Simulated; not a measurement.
CaSb2:

```xyz
6
Lattice="4.6967 0.0000 0.0000 0.0000 4.2708 0.0000 -2.0293 0.0000 8.7693" Properties=species:S:1:pos:R:3 pbc="T T T"
Sb    3.6847    3.2031    3.3589
Sb   -1.0172    1.0677    5.4104
Sb   -1.0523    3.2031    8.5985
Sb    3.7197    1.0677    0.1708
Ca    1.3291    3.2031    6.2457
Ca    1.3383    1.0677    2.5237
```

The cell is a database's computed one.

```yaml
Program: an electronic-structure code
Task: relaxation of cell and atoms
Functional: PBEsol
Potentials_or_basis: built-in PAW
Cutoff: "420 eV (not typed: the program's choice for these potentials)"
k_mesh: 6 × 6 × 3
Occupations: fermi-dirac, width 0.05 eV
Spin: no spin polarisation
```

At the start: volume 29.32 Å³/atom.

How do energy, volume and symmetry change on relaxing?

It ends after 8 steps and the volume is 27.14 Å³/atom (-7.4 %); space group Cmcm (No. 63, to 0.05 Å).

Step by step:
| step | energy change (eV) | largest force (eV/Å) | volume (Å³) |
| --- | --- | --- | --- |
| 1 | 0.0000 | 0.2704 | 175.90 |
| 2 | -0.0989 | 0.1995 | 163.21 |
| 3 | -0.1240 | 0.0970 | 164.08 |
| 4 | -0.1368 | 0.1076 | 163.39 |
| 5 | -0.1395 | 0.0210 | 162.74 |
| 6 | -0.1398 | 0.0073 | 162.83 |
| 7 | -0.1399 | 0.0043 | 162.85 |
| 8 | -0.1379 | 0.0043 | 162.85 |

Final structure:
```yaml
crystal:
  lattice:
    - [4.55204, 0.00000, -0.08123]
    - [0.00000, 4.26692, 0.00000]
    - [-2.11845, 0.00000, 8.42224]
  atoms:
    - { symbol: Sb, position: [0.93627, 0.75000, 0.37715] }
    - { symbol: Sb, position: [0.06373, 0.25000, 0.62285] }
    - { symbol: Sb, position: [0.24370, 0.75000, 0.98729] }
    - { symbol: Sb, position: [0.75630, 0.25000, 0.01271] }
    - { symbol: Ca, position: [0.60404, 0.75000, 0.70522] }
    - { symbol: Ca, position: [0.39596, 0.25000, 0.29478] }
```

Caveat: the plane-wave basis is chosen anew once the cell has moved, so the energies of steps on either side of that aren't comparable; the PAW data sets come from PBE, with cores solved anew for the run's functional, which leaves a small shift of forces and pressure.

Timing: the PBEsol cell relaxation behind this (6 atoms in its input) took 35 s on 2 threads of Intel Xeon 6975P-C (Granite Rapids), with a peak memory of 0.66 GiB. Launch command: `dft run input.yaml --threads 2 --pin off --max-ram 5632MiB --backend cpu --events-out ev --progress --plain --runs-dir out`. The host was shared, so the time is rough. The program was a development build.
